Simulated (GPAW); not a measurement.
YN:

```xyz
2
Lattice="0.0000 2.4385 2.4385 2.4385 0.0000 2.4385 2.4385 2.4385 0.0000" Properties=species:S:1:pos:R:3 pbc="T T T"
Y     0.0000    0.0000    0.0000
N     2.4385    2.4385    2.4385
```

```yaml
Program: GPAW 26.7.0
Task: relaxation of cell and atoms
Functional: PBEsol
Potentials_or_basis: PAW data sets generated in the run's folder for this functional
Cutoff: 800 eV
Basis: pw
k_mesh: 9 × 9 × 9
Occupations: fermi-dirac, width 0.05 eV
Spin: no spin polarisation
```

At the start: pressure -3.2 GPa; volume 14.50 Å³/atom.

Task: How do energy, volume and symmetry change on relaxing?

Result: Over 3 steps the energy falls by 2.0 meV/atom and the volume is 14.22 Å³/atom (-1.9 %); space group Fm-3m (No. 225, to 0.05 Å).

Step by step:
| step | energy change (eV) | largest force (eV/Å) | pressure (GPa) | volume (Å³) |
| --- | --- | --- | --- | --- |
| 1 | 0.0000 | 0.0000 | -3.22 | 29.00 |
| 2 | -0.0026 | 0.0000 | -2.21 | 28.82 |
| 3 | -0.0041 | 0.0000 | 0.05 | 28.44 |

Final structure:
```
Y N
1.0
     0.00000    2.42261    2.42261
     2.42261    0.00000    2.42261
     2.42261    2.42261    0.00000
Y N
1 1
Cartesian
  0.0000 0.0000 0.0000
  2.4226 2.4226 2.4226
```

Caveat: the real-space grid changes only in steps as the cell moves.

The PBEsol cell relaxation behind this (2 atoms in its input) took 61 s of wall time on one thread of Arm Neoverse V1. The host was shared, so the time is rough.
